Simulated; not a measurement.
Write the native input for the program that does the following.

```yaml
Task: relaxation of cell and atoms
Functional: PBEsol
Potentials_or_basis: all-electron LAPW, scalar-relativistic
Basis_error_allowed: 0.001 eV/atom
k_mesh: 9 × 9 × 9
Occupations: fermi-dirac, width 0.05 eV
Spin: no spin polarisation
```

Crystal: CuPd (Skaergaardite).

```
CELL_PARAMETERS angstrom
2.98800 0.00000 0.00000
0.00000 2.98800 0.00000
0.00000 0.00000 2.98800
ATOMIC_POSITIONS crystal
Pd 0.50000 0.50000 0.50000
Cu 0.00000 0.00000 0.00000
```

These files were run (other wordings do the same):

input.yaml

```yaml
crystal:
  lattice:
    - [2.988, 0.0, 0.0]
    - [0.0, 2.988, 0.0]
    - [0.0, 0.0, 2.988]
  atoms:
    - { symbol: Pd, position: [0.5, 0.5, 0.5] }
    - { symbol: Cu, position: [0.0, 0.0, 0.0] }
kpoints:
  mp_grid: { grid: [9, 9, 9] }
scf:
  occupations: { method: fermi_dirac, width: 0.05 }
hamiltonian:
  xc: pbesol
  pseudopotentials: { kind: all_electron, lapw: { basis_error: 0.001 } }
output:
  forces: true
  stress: true
relax:
  f_tol: 0.02
  max_steps: 60
  cell: {}
```

Potentials or basis: all-electron LAPW, scalar-relativistic.

Launch:

```sh
$ dft run input.yaml --threads 1 --pin off --max-ram 3072MiB --backend cpu --events-out ev --progress --plain --runs-dir out
```

It gave:

```yaml
Relaxed_volume: 12.99 Å³/atom
Relaxed_cell: a = 2.962 Å, b = 2.962 Å, c = 2.962 Å, α = 90.00°, β = 90.00°, γ = 90.00°
Space_group_after_relaxing_to_0.05_Å: Pm-3m (No. 221)
Energy_gained_by_relaxing: 5.1 meV/atom
Ionic_steps: 4
Pressure_after_relaxing: 0.0 GPa
```

It took 25 s on 1 thread of Arm Neoverse V2, with other jobs on the host, peak memory 0.34 GiB.
